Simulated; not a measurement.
Computed with DFT PBE, scalar-relativistic, plane waves, PAW. All cells share a 420 eV cutoff and Γ-centred k meshes spaced at most about 0.3 Å⁻¹ (2π included). No spin polarisation.

Each guess is relaxed in cell and atoms at zero pressure, on a coarse mesh first where it starts far from rest and then on a converged one. The steps can't lower the symmetry of the start, but it can rise. Energies are static (0 K, no zero-point motion).

Two unrelaxed guesses for BN:

Guess 1.

```
B N
1.0
     0.00000    4.14283    2.10947
     2.78022    0.00000    2.10947
     2.78022    4.14283    0.00000
B N
4 4
Direct
  0.86962 0.56482 0.70640
  0.56482 0.86962 0.85917
  0.54360 0.39083 0.38038
  0.39083 0.54360 0.68518
  0.94831 0.43712 0.95885
  0.43712 0.94831 0.65572
  0.29115 0.59428 0.30169
  0.59428 0.29115 0.81288
```

Guess 2.

```
B N
1.0
     1.65746   -1.59856    0.00000
     1.65746    1.59856    0.00000
    -1.48397    0.00000    7.10088
B N
4 4
Direct
  0.00000 0.00000 0.50000
  0.00000 0.00000 0.00000
  0.56447 0.43553 0.75000
  0.43553 0.56447 0.25000
  0.44605 0.10809 0.37247
  0.89191 0.55395 0.12753
  0.55395 0.89191 0.62753
  0.10809 0.44605 0.87247
```

Task: Which guess leads to the lower structure, and by how much?

Result: Guess 1 ends lower, by 0.50 eV/atom. Guess 1: Fdd2 at 6.1 Å³/atom → I-42d at 8.8 Å³/atom; Guess 2: C2/c at 4.7 Å³/atom → C2/c at 7.9 Å³/atom. Counting N atoms around B (those within 1.25 times the shortest such distance or 1.15 times the sum of covalent radii; a slash parts the counts of unlike sites), the end of guess 1 has B 3 and the end of guess 2 has B 2/4. End of guess 1. Conventional cell: a = 6.033 Å, c = 3.879 Å. Around B lie 1 N at 1.41 Å and 2 N at 1.49 Å; N is surrounded by 1 B at 1.41 Å and 2 B at 1.49 Å. End of guess 2. Conventional cell: a = 3.843 Å, b = 3.853 Å, c = 8.603 Å, β = 97.3°. Around B on a site of symmetry -1 lie 2 N at 1.34 Å; around B on a site of symmetry 2 lie 4 N at 1.58–1.62 Å; N has 1 B at 1.34 Å and 2 B at 1.58–1.62 Å.

Cells without such a test can be saddle points. Shaken at random and relaxed again, the end of guess 1 came back. Neither end is the lowest form computed: that has the hexagonal BN type, space group P6_3/mmc (No. 194), is reached from a Materials Project cell and lies 0.35 eV/atom below the better end. Some types were kept out of the candidates beforehand, so the set may lack a known form.
